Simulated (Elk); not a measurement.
# TlBr (Pm-3m) in Elk: notebook, part 2 of 2

Elk 11.2.3 (patched build). The steps go on from the part before.

### Step 3. Band structure, TB-mBJ, spin-orbit coupling, no magnetisation

elk.in reads:

```
tasks
  0
  21
  33
  43
  53

xctype
  100 208 12

rgkmax
  8.0

gmaxvr
  14.0

lmaxapw
  9

lmaxo
  8

nrmtscf
  1.5

nempty
  12

epsengy
  1e-05

maxscl
  80

stype
  3

swidth
  0.001837466

spinorb
  .true.

cmagz
  .true.

metagga
  .true.

plot1d
  6 80
  0.0 0.0 0.0
  0.0 0.5 0.0
  0.5 0.5 0.0
  0.0 0.0 0.0
  0.5 0.5 0.5
  0.0 0.5 0.0

plot3d
  0 0 0
  1 0 0
  0 1 0
  0 0 1
  20 20 20

tshift
  .false.

sppath
  './'

avec
  7.52110997601 0.00000000000 0.00000000000
  0.00000000000 7.52110997601 0.00000000000
  0.00000000000 0.00000000000 7.52110997601

atoms
  2
  'Tl.in'
  1
  0.0000000000 0.0000000000 0.0000000000   0.000 0.000 0.000
  'Br.in'
  1
  0.5000000000 0.5000000000 0.5000000000   0.000 0.000 0.000

ngridk
  7 7 7
```

Tl.in reads:

```
 'Tl'                                       : spsymb
 'thallium'                                 : spname
  -81.0000                                  : spzn
   372567.9643                              : spmass
  0.222222E-06    2.8000    52.0168    700    : rminsp, rmt, rmaxsp, nrmt
  23                                        : nstsp
   1   0   1   2.00000  T                   : nsp, lsp, ksp, occsp, spcore
   2   0   1   2.00000  T
   2   1   1   2.00000  T
   2   1   2   4.00000  T
   3   0   1   2.00000  T
   3   1   1   2.00000  T
   3   1   2   4.00000  T
   3   2   2   4.00000  T
   3   2   3   6.00000  T
   4   0   1   2.00000  T
   4   1   1   2.00000  T
   4   1   2   4.00000  T
   4   2   2   4.00000  T
   4   2   3   6.00000  T
   4   3   3   6.00000  T
   4   3   4   8.00000  T
   5   0   1   2.00000  T
   5   1   1   2.00000  F
   5   1   2   4.00000  F
   5   2   2   4.00000  F
   5   2   3   6.00000  F
   6   0   1   2.00000  F
   6   1   1   1.00000  F
   1                                        : apword
    0.1500   0  F                           : apwe0, apwdm, apwve
   0                                        : nlx
   5                                        : nlorb
   0   2                                    : lorbl, lorbord
    0.1500   0  F                           : lorbe0, lorbdm, lorbve
    0.1500   1  F
   1   2                                    : lorbl, lorbord
    0.1500   0  F                           : lorbe0, lorbdm, lorbve
    0.1500   1  F
   2   2                                    : lorbl, lorbord
    0.1500   0  F                           : lorbe0, lorbdm, lorbve
    0.1500   1  F
   1   2                                    : lorbl, lorbord
    0.1500   0  F                           : lorbe0, lorbdm, lorbve
   -2.5798   0  T
   2   2                                    : lorbl, lorbord
    0.1500   0  F                           : lorbe0, lorbdm, lorbve
   -0.5217   0  T
```

Br.in reads:

```
 'Br'                                       : spsymb
 'bromine'                                  : spname
  -35.0000                                  : spzn
   145656.0816                              : spmass
  0.338062E-06    2.4000    34.9262    500    : rminsp, rmt, rmaxsp, nrmt
  12                                        : nstsp
   1   0   1   2.00000  T                   : nsp, lsp, ksp, occsp, spcore
   2   0   1   2.00000  T
   2   1   1   2.00000  T
   2   1   2   4.00000  T
   3   0   1   2.00000  T
   3   1   1   2.00000  T
   3   1   2   4.00000  T
   3   2   2   4.00000  F
   3   2   3   6.00000  F
   4   0   1   2.00000  F
   4   1   1   2.00000  F
   4   1   2   3.00000  F
   1                                        : apword
    0.1500   0  F                           : apwe0, apwdm, apwve
   0                                        : nlx
   5                                        : nlorb
   0   2                                    : lorbl, lorbord
    0.1500   0  F                           : lorbe0, lorbdm, lorbve
    0.1500   1  F
   1   2                                    : lorbl, lorbord
    0.1500   0  F                           : lorbe0, lorbdm, lorbve
    0.1500   1  F
   2   2                                    : lorbl, lorbord
    0.1500   0  F                           : lorbe0, lorbdm, lorbve
    0.1500   1  F
   2   2                                    : lorbl, lorbord
    0.1500   0  F                           : lorbe0, lorbdm, lorbve
   -2.4430   0  T
   0   2                                    : lorbl, lorbord
    0.1500   0  F                           : lorbe0, lorbdm, lorbve
   -0.7453   0  T
```

Potentials or basis: APW+lo.

Started as:

```console
OMP_NUM_THREADS=4 elk
```

INFO.OUT:

```text
┌─────────────────────────┐
│ Elk code version 11.2.3 │
└─────────────────────────┘

All units are atomic (Hartree, Bohr, etc.)

┌─────────────────────────────────────────────────┐
│ Ground-state run starting from atomic densities │
└─────────────────────────────────────────────────┘

Lattice vectors :
   7.521109976       0.000000000       0.000000000
   0.000000000       7.521109976       0.000000000
   0.000000000       0.000000000       7.521109976

Reciprocal lattice vectors :
  0.8354066524       0.000000000       0.000000000
   0.000000000      0.8354066524       0.000000000
   0.000000000       0.000000000      0.8354066524

Unit cell volume      :    425.4473446
Brillouin zone volume :   0.5830338739

Muffin-tin inner radius fraction :   0.1000000000E-01

Nuclei treated as point charges

Species : 1 (Tl)
 parameters loaded from : Tl.in
 name : thallium
 nuclear charge    :   -81.00000000
 electronic charge :    81.00000000
 atomic mass :    372567.9643
 muffin-tin radius :    2.800000000
 number of radial points in muffin-tin :   2097
 inner part over the whole radius :   0.9973781724E-02
 number on inner part of muffin-tin    :   1389
 approximate nuclear radius :   0.1043008296E-03
 number of mesh points to nuclear radius :    530
 atomic positions (lattice), magnetic fields (Cartesian) :
  1 :   0.00000000  0.00000000  0.00000000    0.00000000  0.00000000  0.00000000

Species : 2 (Br)
 parameters loaded from : Br.in
 name : bromine
 nuclear charge    :   -35.00000000
 electronic charge :    35.00000000
 atomic mass :    145656.0816
 muffin-tin radius :    2.400000000
 number of radial points in muffin-tin :   1497
 inner part over the whole radius :   0.9983131098E-02
 number on inner part of muffin-tin    :    986
 approximate nuclear radius :   0.7858070945E-04
 number of mesh points to nuclear radius :    352
 atomic positions (lattice), magnetic fields (Cartesian) :
  1 :   0.50000000  0.50000000  0.50000000    0.00000000  0.00000000  0.00000000

Total number of atoms per unit cell :    2
Total muffin-tin volume :    149.8581584
 ratio of muffin-tin to unit cell volume :   0.3522366758

Spin treatment :
 spin-polarised
 spin-orbit coupling
 global magnetic field (Cartesian) :    0.000000000       0.000000000       0.000000000
 collinear magnetisation in z-direction

Number of Bravais lattice symmetries :   48
Number of crystal symmetries         :   48
Crystal has inversion symmetry
Real symmetric eigensolver will be used

k-point grid :      7     7     7
k-point offset :    0.000000000       0.000000000       0.000000000
k-point set is reduced with full crystal symmetry group
Total number of k-points :       20

Muffin-tin radius times maximum |G+k| :    8.000000000
 using average radius
Maximum |G+k| for APW functions       :    3.076923077
Maximum (1/2)|G+k|²                   :    4.733727811
Maximum |G| for potential and density :    16.00000000
Constant for pseudocharge density :   11
 order of it for each species :   18  18
 order of it for pair densities of each species (exact exchange by exxq0 0: 20) :   15  11
Radial integration step length :    1

G-vector grid sizes :     40    40    40
Number of G-vectors :    29423

Maximum angular momentum used for
 APW functions            :    9
 outer part of muffin-tin :    8
 inner part of muffin-tin :    2

Total nuclear charge    :   -116.0000000
Total core charge       :    80.00000000
Total valence charge    :    36.00000000
Total excess charge     :    0.000000000
Total electronic charge :    116.0000000

Effective Wigner radius, rₛ :   0.9566793643

Number of empty states         :     24
Total number of valence states :     86
Total number of core states    :     80

Third-order local-orbitals added for an l without core states : T
Total number of local-orbitals :     37

Using Libxc version 7.0.0
Exchange-correlation functional :    100   208    12
 mgga_x_tb09; lda_c_pw
 gradient requirement :    6
 meta-GGA
 potential-only functional

Smearing type :    3
[... 16 lines left out ...]

Energies :
 Fermi                       :    -0.54278709193580
 sum of occupied eigenvalues :     -14575.914834624
 electron kinetic            :      26815.610257166
 core electron kinetic       :      26227.562776152
 Coulomb                     :     -49217.256834766
 Coulomb potential           :     -39807.744828626
 nuclear-nuclear             :     -1770.8938713981
 electron-nuclear            :     -55112.208269456
 Madelung                    :     -29313.384420453
 xc potential                :     -1583.7802631646
 xc effective B-field        :    -0.34003758428630E-10
 external B-field            :      0.0000000000000
 exchange                    :      0.0000000000000
 correlation                 :      0.0000000000000
 electron entropic           :    -0.43097514129921E-11
 total energy                :     -22401.646577600
 (external B-field energy excluded from total)
[... 23 lines left out ...]
Moments :
 interstitial                :   0.1226481438E-27
 muffin-tins
  species : 1 (Tl)
   atom 1                    :    0.000000000
  species : 2 (Br)
   atom 1                    :    0.000000000
 total in muffin-tins        :    0.000000000
 total moment                :   0.1226481438E-27

Tran-Blaha '09 constant c :    1.503946569

┌─────────────────┐
│ Loop number : 2 │
└─────────────────┘

Energies :
 Fermi                       :    -0.53721433211054
 sum of occupied eigenvalues :     -14567.785537894
 electron kinetic            :      26545.380675184
 core electron kinetic       :      25987.265650703
 Coulomb                     :     -49208.493400011
 Coulomb potential           :     -39805.690171846
 nuclear-nuclear             :     -1770.8938713981
 electron-nuclear            :     -55096.604309889
 Madelung                    :     -29305.648314088
 xc potential                :     -1307.4760412328
 xc effective B-field        :    -0.34767466851959E-10
 external B-field            :      0.0000000000000
 exchange                    :      0.0000000000000
 correlation                 :      0.0000000000000
 electron entropic           :    -0.43048317712638E-11
 total energy                :     -22663.112724827
 (external B-field energy excluded from total)
[... 23 lines left out ...]
Moments :
 interstitial                :   0.7323125815E-27
 muffin-tins
  species : 1 (Tl)
   atom 1                    :    0.000000000
  species : 2 (Br)
   atom 1                    :    0.000000000
 total in muffin-tins        :    0.000000000
 total moment                :   0.7323125815E-27

Tran-Blaha '09 constant c :    1.500596491

RMS change in Kohn-Sham potential (target) :    1702.499420     (   1000000.000    )
Absolute change in total energy (target)   :    261.4661472     (  0.1000000000E-05)

[... 54 loops left out; their totals and residuals stand in TOTENERGY.OUT and RMSDVS.OUT ...]

┌──────────────────┐
│ Loop number : 57 │
└──────────────────┘

Energies :
 Fermi                       :     0.14150634813287
 sum of occupied eigenvalues :     -14066.575137036
 electron kinetic            :      26209.299113991
 core electron kinetic       :      25747.884684405
 Coulomb                     :     -48629.892249860
 Coulomb potential           :     -39630.272345660
 nuclear-nuclear             :     -1770.8938713981
 electron-nuclear            :     -54113.541227969
 Madelung                    :     -28814.756077030
 xc potential                :     -645.60190536669
 xc effective B-field        :    -0.54942144884791E-10
 external B-field            :      0.0000000000000
 exchange                    :      0.0000000000000
 correlation                 :      0.0000000000000
 electron entropic           :    -0.38703502235653E-11
 total energy                :     -22420.593135868
 (external B-field energy excluded from total)
[... 23 lines left out ...]
Moments :
 interstitial                :  -0.9457703738E-25
 muffin-tins
  species : 1 (Tl)
   atom 1                    :    0.000000000
  species : 2 (Br)
   atom 1                    :    0.000000000
 total in muffin-tins        :    0.000000000
 total moment                :  -0.9457703738E-25

Tran-Blaha '09 constant c :    1.276739584

RMS change in Kohn-Sham potential (target) :   0.2977242120E-02 (   1000000.000    )
Absolute change in total energy (target)   :   0.7800190360E-07 (  0.1000000000E-05)

Convergence targets achieved

┌──────────────────┐
│ Loop number : 58 │
└──────────────────┘

Energies :
 Fermi                       :     0.14150634803423
 sum of occupied eigenvalues :     -14066.575137122
 electron kinetic            :      26209.299113972
 core electron kinetic       :      25747.884684391
 Coulomb                     :     -48629.892249985
 Coulomb potential           :     -39630.272345778
 nuclear-nuclear             :     -1770.8938713981
 electron-nuclear            :     -54113.541228102
 Madelung                    :     -28814.756077096
 xc potential                :     -645.60190531657
 xc effective B-field        :    -0.54942145411750E-10
 external B-field            :      0.0000000000000
 exchange                    :      0.0000000000000
 correlation                 :      0.0000000000000
 electron entropic           :    -0.38703500826966E-11
 total energy                :     -22420.593136013
 (external B-field energy excluded from total)
[... 23 lines left out ...]
Moments :
 interstitial                :  -0.5279101506E-24
 muffin-tins
  species : 1 (Tl)
   atom 1                    :    0.000000000
  species : 2 (Br)
   atom 1                    :    0.000000000
 total in muffin-tins        :    0.000000000
 total moment                :  -0.5279101506E-24

Tran-Blaha '09 constant c :    1.276739584

┌──────────────────────────────┐
│ Self-consistent loop stopped │
└──────────────────────────────┘

Wrote STATE.OUT
```

Results:

- Band gap on the k mesh: 2.78 eV, indirect (least direct gap 3.05 eV)
- Band gap along the path: 2.31 eV, indirect (least direct gap 2.70 eV)

Levels at the corners of the path, in eV from the valence-band top:
```tsv
point	band 32	band 33	band 34	band 35	band 36	band 37	band 38	band 39	band 40	band 41
Γ	-1.87	-1.40	-1.40	-1.40	-1.40	6.82	6.82	7.50	7.50	7.50
X	-1.33	-0.99	-0.99	0.00	0.00	2.70	2.70	6.03	6.03	6.83
M	-3.05	-2.91	-2.91	-1.05	-1.05	5.13	5.13	5.89	5.89	8.23
Γ	-1.87	-1.40	-1.40	-1.40	-1.40	6.82	6.82	7.50	7.50	7.50
R	-2.15	-2.06	-2.06	-2.06	-2.06	2.31	2.31	3.26	3.26	3.26
X	-1.33	-0.99	-0.99	0.00	0.00	2.70	2.70	6.03	6.03	6.83
```

Caveat: this is a model potential without an energy functional, so only levels have meaning; spin-orbit coupling enters by a second variation, which tends to give splittings of heavy p shells too low and no reliable volumes; the mesh misses the band edges, which the band path finds closer together.
